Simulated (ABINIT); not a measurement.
SiC (Moissanite 3C), 2 atoms in the cell. It takes space group F-43m (No. 216, cubic). Conventional cell: a = 4.358 Å, b = 4.358 Å, c = 4.358 Å, α = 90.00°, β = 90.00°, γ = 90.00°. Around Si (site symmetry -43m) lie 4 C at 1.89 Å. C (site symmetry -43m) is surrounded by 4 Si at 1.89 Å. 

* Program: ABINIT 10.8.3 (patched build)
* Task: band structure
* Functional: PBE
* Potentials or basis: PseudoDojo NC SR PBE v0.5 stringent
* Cutoff: 1116 eV
* k mesh: 10 × 10 × 10
* Occupations: fermi-dirac, width 0.05 eV
* Spin: no spin polarisation

Potentials or basis: PseudoDojo NC SR PBE v0.5 stringent.

Launch:

```console
$ abinit run.abi > log 2>&1
```

Hardware: 1 thread of Arm Neoverse V1 (shared host).

Problem. Estimate the wall time of this run.

Solution. Run time: 55 s on 1 thread of Arm Neoverse V1 (shared host), peak memory 0.11 GiB. Counts: scf iterations 9, mpi ranks 1, k points 47, bands 8, plane waves 1780.
